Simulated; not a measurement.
Crystal: Ti2O.

```
Ti O
1.0
     2.91940    0.00000    0.00000
    -1.45970    2.52827    0.00000
     0.00000    0.00000    4.71300
Ti O
2 1
Cartesian
  0.0000 1.6855 3.3993
  1.4597 0.8428 1.3137
  0.0000 0.0000 0.0000
```

```yaml
Program: an electronic-structure code
Task: relaxation of cell and atoms
Functional: exchange-only PBE
Potentials_or_basis: built-in PAW earlier set
Cutoff: 930 eV
Density_cutoff: 4650 eV
k_mesh: 9 × 9 × 5
Occupations: cold, width 0.1 eV
Spin: collinear spin, antiferromagnetic start
Starting_moments: "[1.0, -1.0, 0.0] μB"
```

At the start: pressure 32.8 GPa; volume 11.60 Å³/atom.

Task: Where does the relaxation end?

Result: Over 8 steps the energy falls by 192.1 meV/atom and the volume is 13.70 Å³/atom (+18.1 %); space group P-3m1 (No. 164, to 0.05 Å); moment 0.00 μB per cell.

The path:
```
step  energy change (eV)  largest force (eV/Å)  pressure (GPa)  volume (Å³)
   1              0.0000                0.5797           32.81        34.79
   2             -0.2230                0.3458           24.30        35.99
   3             -0.5658                0.0130            3.51        40.11
   4             -0.5759                0.0394            0.56        40.93
   5             -0.5762                0.0338            0.06        41.08
   6             -0.5762                0.0246           -0.01        41.10
   7             -0.5763                0.0026           -0.05        41.11
   8             -0.5763                0.0014           -0.01        41.10
```

Final structure:
```
Ti O
1.0
     3.07584    0.00000    0.00000
    -1.53792    2.66376    0.00000
     0.00000    0.00000    5.01574
Ti O
2 1
Cartesian
  0.0000 1.7758 3.6489
  1.5379 0.8879 1.3668
  0.0000 0.0000 0.0000
```

Caveat: the potentials were made for another functional, which shifts forces and pressure; the volume moved by over 15 %; the starting moments weren't kept.

The run behind this (3 atoms in its input) needed 2.9 min of wall time on 2 threads of Arm Neoverse V1. The host was shared with other jobs. The program was a development build.
